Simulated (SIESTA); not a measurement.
Ta2O5:

```
Ta O
1.0
     3.84141    0.00000    0.00000
     0.00000    3.86272    0.00000
    -1.81894    0.00000    6.52896
Ta O
2 5
Direct
  0.35047 0.00000 0.20869
  0.64953 0.00000 0.79131
  0.50000 0.00000 0.50000
  0.81024 0.00000 0.12938
  0.18976 0.00000 0.87062
  0.33788 0.50000 0.20167
  0.66212 0.50000 0.79833
```

The cell comes from a database or a generator and needn't be the stable form of this composition.

Base run:

| Quantity | Value |
| --- | --- |
| Program | SIESTA 5.4.2 |
| Functional | LDA |
| Potentials or basis | PseudoDojo 0.4 standard (LDA files) |
| Basis | DZP (energy shift 0.003 Ry; two zetas on semicore shells) |
| Grid cutoff | 800 Ry |
| Energy shift | 0.003 Ry |
| k mesh | 7 × 7 × 4 |
| Occupations | fermi-dirac, width 0.05 eV |
| Spin | no spin polarisation |

Its results: band gap on the k mesh 1.90 eV, indirect (least direct gap 2.46 eV); pressure -2.9 GPa; largest force 0.090 eV/Å.

Problem. The run is repeated on the same cell with these changes: functional from LDA to PBEsol; potentials or basis from PseudoDojo 0.4 standard (LDA files) to PseudoDojo 0.4 standard (PBEsol files). What comes out?

Solution. Band gap on the k mesh 1.95 eV, indirect (least direct gap 2.50 eV); pressure 2.5 GPa; largest force 0.080 eV/Å.

Caveats: short orbitals over semicore shells can move pressures by several GPa; spin-orbit coupling is left out, which moves the levels of the heavy elements; an odd mesh through Γ misses points on the zone boundary, where band edges often lie; the basis of atomic orbitals isn't converged, which shifts pressures, moduli and gaps.

Wall-clock times with 7 atoms in the input: LDA single point, 70 s; PBEsol single point, 73 s. They ran on one thread of Intel Xeon 6975P-C (Granite Rapids). Launch command of the longer: `siesta Ta2O5.fdf > Ta2O5.out 2>&1`. Each time covers all that its run computed. The hosts were shared with other jobs, which can slow a run.
